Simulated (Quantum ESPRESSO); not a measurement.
# SiTe2 (P-3m1) in Quantum ESPRESSO: a series of runs, part 2 of 2

Quantum ESPRESSO 7.5. The steps go on from the part before.

### Step 3. Phonons, PBE

File pw.in:

```
&CONTROL
  calculation = 'scf'
  prefix = 'pwscf'
  outdir = './tmp'
  pseudo_dir = './pseudo'
  tprnfor = .true.
  tstress = .true.
  disk_io = 'low'
/
&SYSTEM
  ibrav = 0
  celldm(1) = 8
  nat = 3
  ntyp = 2
  ecutwfc = 55
  ecutrho = 440
  nbnd = 14
  occupations = 'smearing'
  smearing = 'mv'
  degauss = 0.00999582
/
&ELECTRONS
  conv_thr = 6d-10
  electron_maxstep = 120
  mixing_beta = 0.5
/
ATOMIC_SPECIES
Te   127.6000 Te_pbe_v1.uspp.F.UPF
Si    28.0850 Si.pbe-n-rrkjus_psl.1.0.0.UPF
CELL_PARAMETERS alat
  0.8977310185502   0.0000000000000   0.0000000000000
 -0.4488655092633   0.7774578678198   0.0000000000000
  0.0000000000000   0.0000000000000   1.6721918135704
ATOMIC_POSITIONS crystal
Te     0.6666666667    0.3333333333    0.2265916000
Te     0.3333333333    0.6666666667    0.7734084000
Si     0.0000000000    0.0000000000    0.0000000000
K_POINTS automatic
8 8 4 0 0 0
```

File relax.in:

```
&CONTROL
  calculation = 'vc-relax'
  prefix = 'pwscf'
  outdir = './tmp'
  pseudo_dir = './pseudo'
  tprnfor = .true.
  tstress = .true.
  disk_io = 'low'
  nstep = 40
  forc_conv_thr = 0.0001
  etot_conv_thr = 1d-06
/
&SYSTEM
  ibrav = 0
  celldm(1) = 8
  nat = 3
  ntyp = 2
  ecutwfc = 55
  ecutrho = 440
  nbnd = 14
  occupations = 'smearing'
  smearing = 'mv'
  degauss = 0.00999582
/
&ELECTRONS
  conv_thr = 6d-10
  electron_maxstep = 120
  mixing_beta = 0.5
/
&IONS
  ion_dynamics = 'bfgs'
/
&CELL
  cell_dynamics = 'bfgs'
  press = 0
  press_conv_thr = 0.2
/
ATOMIC_SPECIES
Te   127.6000 Te_pbe_v1.uspp.F.UPF
Si    28.0850 Si.pbe-n-rrkjus_psl.1.0.0.UPF
CELL_PARAMETERS alat
  0.8977310185502   0.0000000000000   0.0000000000000
 -0.4488655092633   0.7774578678198   0.0000000000000
  0.0000000000000   0.0000000000000   1.6721918135704
ATOMIC_POSITIONS crystal
Te     0.6666666667    0.3333333333    0.2265916000
Te     0.3333333333    0.6666666667    0.7734084000
Si     0.0000000000    0.0000000000    0.0000000000
K_POINTS automatic
8 8 4 0 0 0
```

File scf2.in:

```
&CONTROL
  calculation = 'scf'
  prefix = 'pwscf'
  outdir = './tmp'
  pseudo_dir = './pseudo'
  tprnfor = .true.
  tstress = .true.
  disk_io = 'low'
/
&SYSTEM
  ibrav = 0
  celldm(1) = 8
  nat = 3
  ntyp = 2
  ecutwfc = 55
  ecutrho = 440
  nbnd = 14
  occupations = 'smearing'
  smearing = 'mv'
  degauss = 0.00999582
/
&ELECTRONS
  conv_thr = 1d-13
  electron_maxstep = 120
  mixing_beta = 0.5
  startingpot = 'file'
  startingwfc = 'file'
/
ATOMIC_SPECIES
Te   127.6000 Te_pbe_v1.uspp.F.UPF
Si    28.0850 Si.pbe-n-rrkjus_psl.1.0.0.UPF
CELL_PARAMETERS alat
  0.8948606508207  -0.0000000000136   0.0000000000000
 -0.4474303253985   0.7749720564646   0.0000000000000
  0.0000000000000   0.0000000000000   1.7718826880082
ATOMIC_POSITIONS crystal
Te     0.6666666667    0.3333333333    0.2180804304
Te     0.3333333333    0.6666666667    0.7819195696
Si     0.0000000000    0.0000000000    0.0000000000
K_POINTS automatic
8 8 4 0 0 0
```

File ph.in:

```
phonons of SiTe2
&INPUTPH
  prefix = 'pwscf'
  outdir = './tmp'
  tr2_ph = 1d-18
  fildyn = 'dyn'
  niter_ph = 90
  alpha_mix(1) = 0.4
/
0.0000000000 0.0000000000 0.0000000000
```

File dynmat.in:

```
&INPUT
  fildyn = 'dyn'
  asr = 'crystal'
  filout = 'dynmat.disp'
  fileig = 'dynmat.eig'
/
```

Potentials or basis: SSSP 1.3 efficiency PBE.

Run with:

```console
OMP_NUM_THREADS=1 pw.x -in pw.in > pw.out
OMP_NUM_THREADS=1 pw.x -in relax.in > relax.out
OMP_NUM_THREADS=1 pw.x -in scf2.in > scf2.out
OMP_NUM_THREADS=1 ph.x -in ph.in > ph.out
OMP_NUM_THREADS=1 dynmat.x -in dynmat.in > dynmat.out
```

pw.out:

```text
This program is part of the open-source Quantum ESPRESSO suite
     for quantum simulation of materials; please cite
[... 9 lines left out ...]
     --------------------
     sticks:   dense  smooth     PW     G-vecs:    dense   smooth      PW
     Sum        1555     769    223                93251    32883    5177

     Using Slab Decomposition

     bravais-lattice index     =            0
     lattice parameter (alat)  =       8.0000  a.u.
     unit-cell volume          =     597.5567 (a.u.)^3
     number of atoms/cell      =            3
     number of atomic types    =            2
     number of electrons       =        16.00
     number of Kohn-Sham states=           14
     kinetic-energy cutoff     =      55.0000  Ry
     charge density cutoff     =     440.0000  Ry
     scf convergence threshold =      6.0E-10
     mixing beta               =       0.5000
     number of iterations used =            8  plain     mixing
     Exchange-correlation= PBE
[... 336 lines left out ...]
          k =-0.1392 0.4020-0.1495 (  4125 PWs)   bands (ev):

    -6.4672  -5.0898  -1.1139   1.3166   2.0615   3.2819   3.9552   5.0950
     6.6238   9.1679   9.9720  10.5017  11.2104  11.9850

          k =-0.1392 0.5627-0.1495 (  4110 PWs)   bands (ev):

    -5.6069  -4.9470  -2.0343   0.5874   2.0397   2.7264   3.9964   4.7763
     6.0857   9.1339   9.5322  10.2802  10.6989  12.8752

     the Fermi energy is     5.6881 ev

!    total energy              =     -64.40795636 Ry
     estimated scf accuracy    <          3.7E-10 Ry
     smearing contrib. (-TS)   =      -0.00016240 Ry
     internal energy E=F+TS    =     -64.40779396 Ry

     The total energy is F=E-TS. E is the sum of the following terms:
     one-electron contribution =       3.33204403 Ry
     hartree contribution      =       5.62493521 Ry
     xc contribution           =     -35.01165632 Ry
     ewald contribution        =     -38.35311687 Ry

     convergence has been achieved in   9 iterations

     Forces acting on atoms (cartesian axes, Ry/au):

     atom    1 type  1   force =    -0.00000000   -0.00000000    0.01029033
     atom    2 type  1   force =     0.00000000    0.00000000   -0.01029033
     atom    3 type  2   force =     0.00000000    0.00000000    0.00000000

     Total force =     0.014553     Total SCF correction =     0.000036

     Computing stress (Cartesian axis) and pressure

          total   stress  (Ry/bohr**3)                   (kbar)     P=        7.42
   0.00001378  -0.00000000   0.00000000            2.03       -0.00        0.00
  -0.00000000   0.00001378   0.00000000           -0.00        2.03        0.00
   0.00000000   0.00000000   0.00012377            0.00        0.00       18.21

=------------------------------------------------------------------------------=
   JOB DONE.
=------------------------------------------------------------------------------=
```

What came out:

```
Free energy                            : -876.3270 eV
Relaxed volume                         : 31.08 Å³/atom
Relaxed cell                           : a = 3.788 Å, b = 3.788 Å, c = 7.501 Å, α = 90.00°, β = 90.00°, γ = 120.00°
Space group after relaxing (to 0.05 Å) : P-3m1 (No. 164)
Pressure after relaxing                : 0.0 GPa
Band gap on the k mesh                 : none (metal or under the smearing width)
Highest phonon frequency at Γ          : 280 cm⁻¹
```

Step by step:
| step | energy change (eV) | largest force (eV/Å) | pressure (GPa) | volume (Å³) |
| --- | --- | --- | --- | --- |
| 1 | 0.0000 | 0.2646 | 0.74 | 88.55 |
| 2 | -0.0049 | 0.1573 | 0.39 | 88.88 |
| 3 | -0.0081 | 0.0114 | -0.05 | 89.29 |
| 4 | -0.0085 | 0.0237 | -0.11 | 89.33 |
| 5 | -0.0087 | 0.0396 | -0.09 | 89.29 |
| 6 | -0.0089 | 0.0415 | 0.01 | 89.18 |
| 7 | -0.0090 | 0.0308 | 0.09 | 89.12 |
| 8 | -0.0092 | 0.0158 | 0.17 | 89.13 |
| 9 | -0.0093 | 0.0056 | 0.21 | 89.20 |
| 10 | -0.0095 | 0.0040 | 0.24 | 89.32 |
| 11 | -0.0098 | 0.0128 | 0.26 | 89.54 |
| 12 | -0.0102 | 0.0205 | 0.26 | 89.87 |
| 13 | -0.0108 | 0.0274 | 0.25 | 90.40 |
| 14 | -0.0114 | 0.0308 | 0.21 | 91.21 |
| 15 | -0.0119 | 0.0246 | 0.12 | 92.45 |
| 16 | -0.0120 | 0.0133 | 0.05 | 93.03 |
| 17 | -0.0120 | 0.0039 | 0.02 | 93.21 |
| 18 | -0.0120 | 0.0004 | 0.00 | 93.23 |

Final structure:
```
CELL_PARAMETERS angstrom
3.78832 0.00000 0.00000
-1.89416 3.28078 0.00000
0.00000 0.00000 7.50112
ATOMIC_POSITIONS crystal
Te 0.66667 0.33333 0.21808
Te 0.33333 0.66667 0.78192
Si 0.00000 0.00000 0.00000
```

Phonon frequencies in cm⁻¹ (negative: imaginary):
| q point | frequencies |
| --- | --- |
| (0.000, 0.000, 0.000) | 1 3 3 90 90 145 190 190 280 |

Optical modes at Γ, degenerate ones joined:
```csv
cm⁻¹,components,symmetry,active in
90,2,Eg,Raman
145,1,A1g,Raman
190,2,Eu,IR
280,1,A2u,IR
```

Caveat: the layers were relaxed without a dispersion term, so their spacing and the soft interlayer modes are unreliable; this functional lacks dispersion, which binds the layers, so the pressure and a relaxed spacing across them are unreliable.
